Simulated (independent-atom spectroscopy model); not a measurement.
**Neutron scattering length density of Y₅Si₃**

Material: Y₅Si₃, density 4.434 g/cm³ (from a DFT-relaxed cell). Computed from tabulated neutron scattering lengths and cross sections; absorption goes as the wavelength, and magnetic scattering is left out.

Input settings:

```yaml
task: "neutron"
elements: ["Y", "Si"]
counts: [5, 3]
density: 4.434   # g/cm^3
wavelength: 1.798   # A
hydrogen: "none present"
```

Wavelength 1.798 Å.

```
Scattering length density                                : 2.59 × 10⁻⁶ Å⁻²
Critical q                                               : 0.0114 Å⁻¹
Absorption coefficient                                   : 0.0349 cm⁻¹
Incoherent coefficient                                   : 0.00385 cm⁻¹
N × coherent cross section (no crystal structure)        : 0.223 cm⁻¹
1/e length, absorption and incoherent                    : 258 mm
X-ray scattering length density at Cu Kα (rₑNΣf₁, Henke) : 33.6 × 10⁻⁶ Å⁻²
```
